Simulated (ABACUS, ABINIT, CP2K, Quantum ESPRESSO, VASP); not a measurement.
**PtSe2: equilibrium volume by level of theory**

```xyz
3
Lattice="3.7240 0.0000 0.0000 -1.8620 3.2251 0.0000 0.0000 0.0000 5.0620" Properties=species:S:1:pos:R:3 pbc="T T T"
Pt    0.0000    0.0000    0.0000
Se    1.8620    1.0750    3.7965
Se    0.0000    2.1501    1.2655
```

```csv
rung,level,program and potentials,cutoff (eV),k mesh,smearing,equilibrium volume (Å³/atom),notes
LDA,LDA,"ABACUS, GBRV ultrasoft 1.5 LDA, plane waves",544,6 × 6 × 4,fermi-dirac 0.05,19.24,9.33 valence electrons an atom on average
LDA,LDA,"ABINIT, PseudoDojo NC SR LDA v0.4.1 standard",1170,6 × 6 × 4,fermi-dirac 0.05,19.29,16.67 valence electrons an atom on average
GGA + dispersion,PBE+D4,"Quantum ESPRESSO, PseudoDojo 0.4.1 SR PBE standard",1170,8 × 8 × 5,fermi-dirac 0.05,19.74,16.67 valence electrons an atom on average
GGA,PBEsol,"CP2K, POTENTIAL_UZH Pt GTH-PBE-q18, Se GTH-PBE-q6; TZVP-MOLOPT-PBE-GTH basis",-,6 × 6 × 4,fermi-dirac 0.026,20.24,atomic basis; potentials made for PBE; 10 valence electrons an atom on average
GGA,PBEsol,"VASP, PBE PAW files Pt, Se, 600 eV",600,8 × 8 × 4,fermi-dirac 0.05,19.73,potentials made for PBE; 7.33 valence electrons an atom on average
meta-GGA,TPSS,"VASP, PBE PAW files Pt, Se, 600 eV",600,8 × 8 × 5,gaussian 0.05,21.77,potentials made for PBE; 7.33 valence electrons an atom on average
meta-GGA,r2SCAN,"VASP, PBE PAW files Pt, Se, 600 eV",600,8 × 8 × 5,gaussian 0.05,23.11,potentials made for PBE; 7.33 valence electrons an atom on average
meta-GGA + dispersion,r2SCAN+D4,"VASP, PBE PAW files Pt, Se, 600 eV",600,8 × 8 × 5,gaussian 0.05,21.40,potentials made for PBE; 7.33 valence electrons an atom on average
```

Task: relaxation of cell and atoms. All rows: no spin polarisation. Smearing widths are in eV. For a metal such meshes aren't converged. Meshes differ between rows, which moves values too. Meshes are those of the run's cell of 3 atoms unless a note names another. Relaxations start from the cell shown or near it and stop with a little pressure left. Runs on faulty files, with rough fits or with known faults for this quantity aren't shown. No row holds spin-orbit coupling.

By rung: LDA 19.24 to 19.29; GGA + dispersion 19.74; GGA 19.73; meta-GGA 21.77 to 23.11; meta-GGA + dispersion 21.40; GGA in atomic bases 20.24 (Å³/atom).

The volume of PtSe2 depends strongly on how the attraction between its layers is described. Adding D4 to r2SCAN, with all else equal, lowers it from 23.11 to 21.40 Å³/atom. Most of this contraction probably occurs across the van der Waals gap, where the energy changes slowly with spacing, rather than in the stiff covalent Pt–Se bonds.

LDA gives the smallest volumes although it lacks true long-range dispersion: its overbinding shortens bonds and also mimics interlayer attraction. The near match of PBEsol in VASP with PBE+D4 likewise doesn't show that PBEsol captures dispersion. Experiment lies between the LDA and r2SCAN+D4 values, so bare r2SCAN clearly overexpands the crystal. That it exceeds TPSS is unexpected, since r2SCAN usually recovers more medium-range attraction; the soft interlayer coordinate may amplify small errors from the potentials or the relaxation. Volumes alone cannot show whether a functional gets both the in-plane lattice and the layer spacing right, or benefits from compensating errors.

Time and hardware (inputs of 3 atoms): PBE+D4 cell relaxation in Quantum ESPRESSO, 32 min on one thread. Time covers all that its run computed. The hosts were shared with other jobs, which can slow a run. The version of Quantum ESPRESSO was 7.5.
